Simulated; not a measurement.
Something may be wrong with this calculation of TaC.

input.yaml

```yaml
crystal:
  lattice:
    - [0.0, 2.223, 2.223]
    - [2.223, 0.0, 2.223]
    - [2.223, 2.223, 0.0]
  atoms:
    - { symbol: Ta, position: [0.0, 0.0, 0.0], spin: 0.36 }
    - { symbol: C, position: [0.5, 0.5, 0.5] }
hamiltonian:
  xc: r2scan0
  pseudopotentials: { kind: paw, source: jth }
magnetization:
  spin_polarized: true
kpoints:
  mp_grid: { grid: [0, 6, 6] }
scf:
  occupations: { method: gaussian, width: 0.025 }
  max_iter: 60
output:
  forces: true
  stress: true
  eigenvalues: true
```

Potentials or basis: JTH PAW.

The run is started by

```console
$ dft run input.yaml --threads 1 --pin off --max-ram 2560MiB --backend cpu --events-out ev --progress --plain --runs-dir out
```

Output:

```text
Error: invalid value for `kpoints.mp_grid.grid`: each dimension must be in 1..=255
```

Q: Diagnose the run.

A: The program refused the input. The input holds a flaw that was put in on purpose: a mesh with a zero or a mesh and a spacing (kpoints.mp_grid.grid = [0, 6, 6]).

Run time: the run behind this (2 atoms in its input) lasted 0.24 s of wall time on one thread of AMD EPYC 9B45 (Zen 5), with a peak memory of 0.11 GiB. The host was shared, so the time is rough. The program was a development build.
